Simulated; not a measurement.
Start of a relaxation, 1 I2 a cell, upright, over a top O site (SiO₂, P3_221 (No. 154), (1 0 0) face):

```yaml
crystal:
  lattice:
    - [9.83056, 0.00000, 0.00000]
    - [0.00000, 5.42209, 0.00000]
    - [0.00000, 0.00000, 28.69085]
  atoms:
    - { symbol: O, position: [0.36342, 0.77977, 0.27883] }
    - { symbol: O, position: [0.86342, 0.77977, 0.27883] }
    - { symbol: O, position: [0.46555, 0.22023, 0.29904] }
    - { symbol: O, position: [0.96555, 0.22023, 0.29904] }
    - { symbol: Si, position: [0.11653, 0.33333, 0.30734] }
    - { symbol: Si, position: [0.61653, 0.33333, 0.30734] }
    - { symbol: Si, position: [0.36653, 0.00000, 0.31739] }
    - { symbol: Si, position: [0.86653, 0.00000, 0.31739] }
    - { symbol: O, position: [0.71555, 0.11310, 0.32570] }
    - { symbol: O, position: [0.21555, 0.11310, 0.32570] }
    - { symbol: O, position: [0.11342, 0.55356, 0.34590] }
    - { symbol: O, position: [0.61342, 0.55356, 0.34590] }
    - { symbol: O, position: [0.42103, 0.88690, 0.36635] }
    - { symbol: O, position: [0.92103, 0.88690, 0.36635] }
    - { symbol: Si, position: [0.51694, 0.66667, 0.38655] }
    - { symbol: Si, position: [0.01694, 0.66667, 0.38655] }
    - { symbol: O, position: [0.42103, 0.44644, 0.40675] }
    - { symbol: O, position: [0.92103, 0.44644, 0.40675] }
    - { symbol: O, position: [0.61492, 0.77236, 0.42753] }
    - { symbol: O, position: [0.11492, 0.77236, 0.42753] }
    - { symbol: O, position: [0.71693, 0.21298, 0.44605] }
    - { symbol: O, position: [0.21693, 0.21298, 0.44605] }
    - { symbol: Si, position: [0.36774, 0.32629, 0.45520] }
    - { symbol: Si, position: [0.86774, 0.32629, 0.45520] }
    - { symbol: Si, position: [0.61817, 0.99635, 0.46575] }
    - { symbol: Si, position: [0.11817, 0.99635, 0.46575] }
    - { symbol: O, position: [0.96744, 0.10879, 0.47309] }
    - { symbol: O, position: [0.46744, 0.10879, 0.47309] }
    - { symbol: O, position: [0.35549, 0.54531, 0.49441] }
    - { symbol: O, position: [0.85549, 0.54531, 0.49441] }
    - { symbol: O, position: [0.67312, 0.87871, 0.51448] }
    - { symbol: O, position: [0.17312, 0.87871, 0.51448] }
    - { symbol: Si, position: [0.72350, 0.60267, 0.52731] }
    - { symbol: Si, position: [0.22350, 0.60267, 0.52731] }
    - { symbol: O, position: [0.65193, 0.41693, 0.55864] }
    - { symbol: O, position: [0.15193, 0.41693, 0.55864] }
    - { symbol: I, position: [0.65193, 0.41693, 0.66878] }
    - { symbol: I, position: [0.65193, 0.41693, 0.76512] }
```

Level of theory: DFT PBE+D3(BJ), scalar-relativistic, plane waves, PAW. Plane waves to 420 eV, a k mesh through Γ of 2×3×1 on the computed 38-atom cell and Gaussian smearing (0.05 eV); no spin polarisation. A dipole correction removes the field between periodic images along c.

Atoms 1, 2, 3, 4, 5, 6, 7, 8, 9, 10, 11, 12, 13, 14, 15, 16, 17, 18 (counted from 1) are held. The cell is fixed. Force threshold 0.04 eV/Å.

```
step E − E_final (eV) largest force (eV/Å)
   1             0.936                 0.727
   2             0.857                 0.457
   3             0.803                 0.405
   4             0.793                 0.219
   5             1.129                 1.720
   6             0.781                 0.101
   7             0.779                 0.052
   8             0.776                 0.041
   9             0.773                 0.051
  10             0.770                 0.061
  11             0.766                 0.079
  12             0.762                 0.085
  13             0.758                 0.066
  14             0.754                 0.048
  15             0.749                 0.045
  16             0.743                 0.042
  17             0.736                 0.058
  18             0.729                 0.076
  19             0.721                 0.072
  20             0.712                 0.071
  21             0.702                 0.070
  22             0.690                 0.078
  23             0.677                 0.073
  24             0.662                 0.079
  25             0.646                 0.077
  26             0.628                 0.082
  27             0.608                 0.081
  28             0.586                 0.081
  29             0.563                 0.088
  30             0.537                 0.124
```

(1) What is the final structure?

The end is the local minimum or symmetric point that this start leads to.

Results:

(1)
```xyz
38
Lattice="9.8306 0.0000 0.0000 0.0000 5.4221 0.0000 0.0000 0.0000 28.6909" Properties=species:S:1:pos:R:3 pbc="T T T"
O     3.5726    4.2280    8.0000
O     8.4879    4.2280    8.0000
O     4.5766    1.1941    8.5796
O     9.4919    1.1941    8.5796
Si    1.1456    1.8074    8.8179
Si    6.0608    1.8074    8.8179
Si    3.6032    0.0000    9.1063
Si    8.5185    0.0000    9.1063
O     7.0342    0.6133    9.3446
O     2.1189    0.6133    9.3446
O     1.1150    3.0015    9.9242
O     6.0303    3.0015    9.9242
O     4.1390    4.8088   10.5109
O     9.0543    4.8088   10.5109
Si    5.0818    3.6147   11.0905
Si    0.1665    3.6147   11.0905
O     4.1390    2.4206   11.6701
O     9.0543    2.4206   11.6701
O     6.0541    4.1696   12.2694
O     1.1150    4.1819   12.2765
O     7.0314    1.1699   12.7040
O     2.1135    1.1488   12.7393
Si    3.5762    1.7743   13.0464
Si    8.5212    1.7398   13.0396
Si    6.0611    0.0151   13.2903
Si    1.1717   -0.0194   13.3751
O     9.4884    0.5589   13.5605
O     4.5823    0.5915   13.5473
O     3.5293    2.9417   14.1740
O     8.2953    2.8534   14.2400
O     6.6741    4.8817   14.7094
O     1.7831    4.8153   14.7506
Si    7.0655    3.3772   15.1293
Si    2.2966    3.3267   15.2134
O     6.2673    2.6137   16.2018
O     1.3117    2.2641   15.7235
I     4.0696    3.9441   17.1850
I     2.1233    5.3627   18.4541
```

Cost: 1 run of about 97 core-minutes, on AMD EPYC 7R43 (Zen 3) (shared hosts).